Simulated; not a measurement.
# VH2 (Fm-3m): equation of state

Aim: energy against volume of VH2 in PBE, for its equilibrium volume and stiffness.

Program: an electronic-structure code. These are calculated values, not measurements. Logs are shortened: lines on timing, memory, paths and dates and some standing lists are left out, and cuts for length are marked.

## (1) The crystal as given

Symmetry: Fm-3m, No. 225, cubic system. Conventional cell: a = 4.271 Å, b = 4.271 Å, c = 4.271 Å, α = 90.00°, β = 90.00°, γ = 90.00°. V (site symmetry m-3m) has 8 H at 1.85 Å as nearest neighbours. Around H (site symmetry -43m) lie 4 V at 1.85 Å.

## (2) Single point, PBE, collinear spin, ferromagnetic start, 6.10 Å³/atom (volume scaled by 0.94)

input.yaml

```yaml
crystal:
  lattice:
    - [0.0, 2.0919061352, 2.0919061352]
    - [2.0919061352, 0.0, 2.0919061352]
    - [2.0919061352, 2.0919061352, 0.0]
  atoms:
    - { symbol: V, position: [0.0, 0.0, 0.0], spin: 2.0 }
    - { symbol: H, position: [0.75, 0.75, 0.75] }
    - { symbol: H, position: [0.25, 0.25, 0.25] }
hamiltonian:
  xc: pbe
  pseudopotentials: { kind: paw }
magnetization:
  spin_polarized: true
kpoints:
  mp_grid: { grid: [11, 11, 11] }
scf:
  occupations: { method: fermi_dirac, width: 0.05 }
output:
  forces: true
  stress: true
  eigenvalues: true
```

Potentials or basis: built-in PAW.

Started as:

```console
dft run input.yaml --threads 2 --pin off --max-ram 5120MiB --backend cpu --events-out ev --progress --plain --runs-dir out
```

Log:

```text
Warning: RAYON_NUM_THREADS=2 ignored (pool sized by the plan → 2); use --threads N
Engine: dft, aarch64-unknown-linux-gnu
Pseudopotentials: kind: paw
Pseudopotential: V, paw, valence charge 13, recommended cutoff 420 eV (normal), V.paw
Pseudopotential: H, paw, valence charge 1, recommended cutoff 420 eV (normal), H.paw
Functional definition: PBE
  parameter kappa = 0.804
  parameter beta = 0.06672455060314922
  exchange = pbe_x(kappa = kappa, mu = beta*pi^2/3)
  correlation = pbe_c(beta = beta)
Crystal: 3 atoms, lattice volume = 18.309 Å³
Basis set: ecut = 420 eV, 339 PW (Γ), exchange–correlation on 40×40×40 points (8 copies of the dense FFT grid, shifted against one another)
Bands: 13, of which v1, the nominal top of the filled ones, is band 8 counted from 1 (7 counted from 0)
Symmetry: 48 space group operations
Space group: Fm-3m (ITA 225), of the structure as read, at distance tolerance 2.6e-5 Å
Magnetic group: BNS 225.116 (UNI 1618), of the structure as read, at distance tolerance 2.6e-5 Å
k-points: 56 of 1331
Non-local potential: V, projectors of the file, l = 0: 3, l = 1: 2, l = 2: 3, l = 3: 1
Non-local potential: H, projectors of the file, l = 0: 2, l = 1: 1
PAW form: soft (Blöchl's): semilocal exchange-correlation on the pseudo side does not see the compensation charge
PAW one-centre angular grid: V, 590 points (default); XC on 64 Gauss nodes
PAW one-centre angular grid: H, 110 points (default); XC on 64 Gauss nodes
Initial density: superposition of atomic densities (chi_scale 0.1, normalization cell, long waves kept (reshape's long-wave potential 0.00 eV rms))
Starting moments: Σ|m| = 2 μB on 1 of 3 sites
Initial wavefunctions: pseudopotential atomic-orbital guess
Functional: x = pbe(κ = 0.804, μ = 0.2195149727645171), c = pbe(β = 0.06672455060314922)
SCF iter   1: F=—  HF=-2946.655968 eV  |F-HF|=—  |Δ(HF+E_count)|=         —  Δρ=1.78e-1 (↑1.78e-1 ↓7.85e-2)  dr2=3.84e0  dr2_m=2.18e0  M=0.195 μB ∫|m|=0.225 μB  β_m=0.30  ethr=3.10e-3  ⟨swp⟩=4.0  Hψ=6647  notcnv=0
Mixer restart at iter 1: flushing history
preconditioner: auto → none  [metal: Δε(μ)=0.028 eV  Ē_g=10.567 eV  σ=0.050 eV  W_gap=0.14  n_scr=8 (ndim 8)  ℏωp=23.0 eV  f_vac=0.000  D(μ)=1.29/eV (n_scr^D=14)  sad-step TF]
SCF iter   2: F=—  HF=-2945.009186 eV  |F-HF|=—  |Δ(HF+E_count)|=    1.65e0  Δρ=1.12e-1 (↑1.12e-1 ↓6.40e-2)  dr2=1.22e0  dr2_m=1.08e0  M=0.184 μB ∫|m|=0.211 μB  β_m=0.56  ethr=3.10e-3  ⟨swp⟩=3.0  Hψ=3648  notcnv=0  defer=67
SCF iter   3: F=—  HF=-2944.663799 eV  |F-HF|=—  |Δ(HF+E_count)|=   3.45e-1  Δρ=2.00e-2 (↑2.00e-2 ↓1.79e-2)  dr2=7.39e-3  dr2_m=5.82e-2  M=0.094 μB ∫|m|=0.108 μB  β_m=0.64  ethr=3.10e-3  ⟨swp⟩=2.1  Hψ=2429  notcnv=0  defer=64
SCF iter   4: F=—  HF=-2944.782227 eV  |F-HF|=—  |Δ(HF+E_count)|=   1.18e-1  Δρ=5.00e-3 (↑2.18e-3 ↓5.00e-3)  dr2=3.06e-3  dr2_m=1.61e-3  M=0.038 μB ∫|m|=0.043 μB  β_m=0.82  ethr=4.93e-5  ⟨swp⟩=2.2  Hψ=3781  notcnv=0  defer=40
SCF iter   5: F=—  HF=-2944.786890 eV  |F-HF|=—  |Δ(HF+E_count)|=   4.66e-3  Δρ=1.49e-3 (↑1.49e-3 ↓1.24e-3)  dr2=1.18e-3  dr2_m=1.83e-5  M=0.010 μB ∫|m|=0.011 μB  β_m=0.77  ethr=2.04e-5  ⟨swp⟩=2.1  Hψ=2648  notcnv=0  defer=40
SCF iter   6: F=—  HF=-2944.787156 eV  |F-HF|=—  |Δ(HF+E_count)|=   2.66e-4  Δρ=5.63e-4 (↑5.63e-4 ↓3.19e-4)  dr2=1.65e-5  dr2_m=3.15e-5  M=0.008 μB ∫|m|=0.009 μB  β_m=0.88  ethr=7.86e-6  ⟨swp⟩=2.9  Hψ=2534  notcnv=0  defer=40
SCF iter   7: F=—  HF=-2944.787207 eV  |F-HF|=—  |Δ(HF+E_count)|=   5.05e-5  Δρ=3.85e-4 (↑3.85e-4 ↓1.87e-4)  dr2=4.64e-5  dr2_m=3.56e-6  M=0.003 μB ∫|m|=0.003 μB  β_m=0.91  ethr=1.10e-7  ⟨swp⟩=2.0  Hψ=2199  notcnv=0  defer=40
SCF iter   8: F=—  HF=-2944.787202 eV  |F-HF|=—  |Δ(HF+E_count)|=   4.84e-6  Δρ=1.58e-5 (↑9.41e-6 ↓1.58e-5)  dr2=2.46e-8  dr2_m=2.12e-8  M=0.000 μB ∫|m|=0.000 μB  β_m=0.95  ethr=1.10e-7  ⟨swp⟩=2.0  Hψ=2234  notcnv=0  defer=40
SCF iter   9: F=—  HF=-2944.787202 eV  |F-HF|=—  |Δ(HF+E_count)|=   2.26e-8  Δρ=5.00e-6 (↑5.00e-6 ↓2.24e-6)  dr2=6.96e-9  dr2_m=9.36e-10  M=0.000 μB ∫|m|=0.000 μB  β_m=0.98  ethr=1.64e-10  ⟨swp⟩=2.0  Hψ=2344  notcnv=0  defer=40
SCF iter  10: F=—  HF=-2944.787202 eV  |F-HF|=—  |Δ(HF+E_count)|=   1.98e-9  Δρ=1.43e-6 (↑1.43e-6 ↓1.12e-6)  dr2=1.06e-9  dr2_m=3.62e-11  M=0.000 μB ∫|m|=0.000 μB  β_m=0.99  ethr=4.64e-11  ⟨swp⟩=2.4  Hψ=1973  notcnv=0  defer=40
SCF iter  11: F=-2944.787202 eV  HF=-2944.787202 eV  |F-HF|=5.00e-12  |Δ(HF+E_count)|=  1.75e-10  Δρ=1.36e-7 (↑1.36e-7 ↓3.83e-8)  dr2=4.52e-12  dr2_m=5.75e-13  M=-0.000 μB ∫|m|=0.000 μB  ethr=7.05e-12  ⟨swp⟩=2.4  Hψ=4519  notcnv=0
SCF 1 converged in 11 iterations: F = -2944.787202 eV  dr2 = 4.52e-12
WARN: the starting moments were not kept: the SCF closed with an absolute magnetisation of 1.6e-6 μB, where they sum to 2 μB in size (1 site). That is at most 0.1 of that sum. Measured as dr2_m measures the in/out step, that magnetisation stands 1.5e-12 eV from none, at or under the dr2_threshold of 1.0e-7 eV: it is no larger than a step whose dr2_m would equal this threshold. The system may hold no moment; this SCF shows only that its start led to no more than that. To try another start: raise the starting moments (crystal.atoms[].spin, magnetization.per_species, magnetization.initial_magnetization, or on a non-collinear deck that types none of these the spinor_matrix: blocks that start its atoms; where the total moment is fixed, keep their sum and leave initial_magnetization as it is; typed ones take the place of any that the run laid by itself, positive ones on a crystal's lanthanoids without a Hubbard term where scf.initial_density.shell_occupations: [] is typed) or, if the notice of its spin-set hold's release reads "site moments contracting" or "site moments show no strong build", lengthen the hold (scf.mixing.spin_hold: { on: { confirm: 4 } }). Each may lead to a state that holds a moment. A second SCF, from the converged charge density, with the starting moments and any scf.initial_density.shell_occupations laid on it anew, would have followed, and was not run: the deck does not ask for one (magnetization.retry_lost_moments is false, the default). To let it run, set magnetization.retry_lost_moments: true and run the deck again, where that key's refused combinations let it; where memory then withholds it, that run's warning says so.
SCF converged after 11 iterations
Magnetization: -0.0000 μB (7.5000 up, 7.5000 down)
Absolute magnetization: 0.0000 μB (∫|ρ↑−ρ↓|, with the PAW one-centre terms)
Spin contamination: 0.0000 ħ² per cell (⟨S²⟩ above its minimum at these occupations)
Per-site moments (μB) at R_I (Å): [(-9.814889178459288e-7, 0.7473030903589862), (6.352851016755711e-8, 0.7473030903589862), (6.352851015631095e-8, 0.7473030903589863)]
Free energy (F): -2944.787202 eV
Harris-Foulkes:  -2944.787202 eV  (|F-HF|=5.00e-12)
Internal energy: -2944.775612 eV  (E = F + TS)
E sigma→0 (E₀):  -2944.781407 eV
Entropy (-TS):   -0.011590 eV (-3.863 meV/atom)
Fermi energy:    14.069101 eV
--- Per-component energies (eV) ---
  E_band       = -179.519503
  E_kinetic    = 367.673152
  E_local      = -1047.642058  (includes V_loc(G=0)·N_el)
  E_nonlocal   = -42.662585
  E_hartree    = 467.116554
  E_xc         = -150.126676
  E_vxc        = -190.997148  (∫ρ·V_xc dr)
  E_paw        = -1114.432524  (= ΣΔE_a)
  E_vpaw       = -200.121234  (= ΣTr[D̂ρ^β])
  E_aug_tail   = -0.002653  (compensation charges beyond the density's cutoff)
  E_ewald      = -1424.698822
  E_smearing   = -0.011590  (= −TS)
  E_closure    = -0.000000  (closes the sum)
  Σ components = -2944.787202   (vs F -2944.787202, Δ=0.00e0)
--- Forces (eV/Å), atoms counted from 1 ---
  atom   1  V     -0.00000000     0.00000000    -0.00000000
  atom   2  H     -0.00000000     0.00000000     0.00000000
  atom   3  H     -0.00000000    -0.00000000    -0.00000000
  max |Σ_I F_I| component: 1.16e-18 eV/Å
--- Stress (GPa, compression-positive) ---
        3.398028       0.000000       0.000000
       -0.000000       3.398028      -0.000000
       -0.000000      -0.000000       3.398028
  P = ⅓ Tr σ = 3.3980 GPa (33.980 kbar)
--- Band table (eV; the first three rows and the last of 112) ---
  k-point 0 ↑: bands = ["-50.4762", "-24.1441", "-24.1441", "-24.1441", "2.3338", "13.0407", "13.0407", "13.0407", "14.8423", "14.8423", "15.1769", "30.2112", "31.7212"]
  k-point 1 ↑: bands = ["-50.4713", "-24.1774", "-24.1483", "-24.1483", "2.5598", "12.0529", "13.1264", "13.1264", "14.7947", "14.7947", "16.2930", "28.2930", "31.5775"]
  k-point 2 ↑: bands = ["-50.4582", "-24.2661", "-24.1594", "-24.1594", "3.2014", "10.6741", "13.3050", "13.3050", "14.7450", "14.7450", "17.9342", "25.9053", "29.9139"]
  k-point 55 ↓: bands = ["-50.3947", "-24.4269", "-24.4005", "-24.2770", "7.6440", "7.8726", "11.2846", "14.4447", "15.6592", "17.5051", "17.7996", "20.9110", "21.9173"]
```

Wall time 1.8 s (2 threads of Arm Neoverse V2, shared host); peak memory 0.29 GiB.

Results:

| Quantity | Value |
| --- | --- |
| Free energy | -2944.7872 eV |
| Pressure | 3.4 GPa |
| Band gap on the k mesh | none (metal or under the smearing width) |
| Net moment | 0.00 μB per cell |
| Absolute moment | 0.00 μB per cell |

Caveat: the pressure holds a Pulay correction of +0.4 GPa for the finite cutoff; the starting moments weren't kept.

## (3) Single point, PBE, collinear spin, ferromagnetic start, 6.23 Å³/atom (volume scaled by 0.96)

Changes to input.yaml since step 2:

```diff
@@ -2,5 +2,5 @@
   lattice:
-    - [0.0, 2.0919061352, 2.0919061352]
-    - [2.0919061352, 0.0, 2.0919061352]
-    - [2.0919061352, 2.0919061352, 0.0]
+    - [0.0, 2.1066383539, 2.1066383539]
+    - [2.1066383539, 0.0, 2.1066383539]
+    - [2.1066383539, 2.1066383539, 0.0]
   atoms:
```

Potentials or basis: built-in PAW.

Started as:

```console
dft run input.yaml --threads 2 --pin off --max-ram 5120MiB --backend cpu --events-out ev --progress --plain --runs-dir out
```

Wall time 1.4 s (2 threads of Arm Neoverse V2, shared host); peak memory 0.29 GiB.

It converged, with:

| Property | Result |
| --- | --- |
| Free energy | -2944.7908 eV |
| Pressure | -0.4 GPa |
| Band gap on the k mesh | none (metal or under the smearing width) |
| Net moment | 0.00 μB per cell |
| Absolute moment | 0.00 μB per cell |

Caveat: the pressure holds a Pulay correction of +0.3 GPa for the finite cutoff; the starting moments weren't kept.

## (4) Single point, PBE, collinear spin, ferromagnetic start, 6.36 Å³/atom (volume scaled by 0.98)

Changes to input.yaml since step 3:

```diff
@@ -2,5 +2,5 @@
   lattice:
-    - [0.0, 2.1066383539, 2.1066383539]
-    - [2.1066383539, 0.0, 2.1066383539]
-    - [2.1066383539, 2.1066383539, 0.0]
+    - [0.0, 2.1211673534, 2.1211673534]
+    - [2.1211673534, 0.0, 2.1211673534]
+    - [2.1211673534, 2.1211673534, 0.0]
   atoms:
```

Started as:

```console
dft run input.yaml --threads 2 --pin off --max-ram 5120MiB --backend cpu --events-out ev --progress --plain --runs-dir out
```

It took 1.5 s on 2 threads of Arm Neoverse V2, shared host; peak memory 0.29 GiB.

The run converged. Its results:

| Item | Value |
| --- | --- |
| Free energy | -2944.7855 eV |
| Pressure | -3.8 GPa |
| Band gap on the k mesh | none (metal or under the smearing width) |
| Net moment | 0.00 μB per cell |
| Absolute moment | 0.00 μB per cell |

Caveat: the pressure holds a Pulay correction of +0.3 GPa for the finite cutoff; the starting moments weren't kept.

(Part 1 of 2 ends here.)
